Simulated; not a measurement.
SiO2 (P3_121), frozen normal mode

These are results of an electronic-structure code, DFT r2SCAN, scalar-relativistic, plane waves, PAW, not measurements. The runs took a 500 eV cutoff, a Γ-centred 6×6×4 mesh and Gaussian smearing (0.05 eV). No spin polarisation. Energies are free energies at this smearing, counted from the undisturbed cell; pressure is positive in compression.

The undisturbed cell (relaxed at this level):

```
Si O
1.0
     4.92497    0.00000    0.00000
    -2.46248    4.26515    0.00000
     0.00000    0.00000    5.41747
Si O
3 6
Direct
  0.46935 0.00000 0.33333
  0.00000 0.46935 0.66667
  0.53065 0.53065 0.00000
  0.41339 0.26840 0.21493
  0.73160 0.14499 0.54827
  0.85501 0.58661 0.88160
  0.26840 0.41339 0.78507
  0.14499 0.73160 0.45173
  0.58661 0.85501 0.11840
```

A zone-centre mode of this cell is frozen in: each atom moves by x times its row below, so x is the largest displacement.
```
atom ux uy uz
 Si1  -0.319   0.213   0.117
 Si2  -0.387   0.114   0.152
 Si3  -0.440   0.223  -0.269
  O4   0.500   0.433  -0.146
  O5   0.711   0.139  -0.690
  O6   0.351   0.104   0.836
  O7  -0.051  -0.603  -0.278
  O8   0.299  -0.693  -0.596
  O9   0.202  -0.345   0.874
```

| x (Å) | ΔE (meV/cell) | force along the mode (eV/Å) | pressure (GPa) | gap on the mesh (eV) |
| --- | --- | --- | --- | --- |
| -0.1200 | 489.7 | 8.20 | -0.7 | 6.21 |
| -0.0900 | 274.9 | 6.13 | -0.4 | 6.38 |
| -0.0600 | 122.0 | 4.07 | -0.2 | 6.50 |
| -0.0300 | 30.5 | 2.03 | -0.1 | 6.57 |
| 0.0000 | 0.0 | 0.00 | 0.0 | 6.59 |
| 0.0300 | 30.5 | -2.03 | -0.1 | 6.57 |
| 0.0600 | 121.9 | -4.07 | -0.2 | 6.50 |
| 0.0900 | 274.5 | -6.11 | -0.4 | 6.39 |
| 0.1050 | 373.9 | -7.14 | -0.5 | 6.31 |
| 0.1200 | 488.8 | -8.18 | -0.7 | 6.22 |

Run times: 10 of the runs behind this (r2SCAN single point; inputs of 9 atoms) needed 9.4 to 37 s of wall time each (median 28 s), on 2 threads of Intel Xeon at 2.7 GHz or virtual AMD Turin (Zen 5). Launch command: `dft run input.yaml --threads 2 --pin off --max-ram 5120MiB --backend cpu --events-out ev --progress --plain --runs-dir out`. The hosts were shared, and the program was a development build.
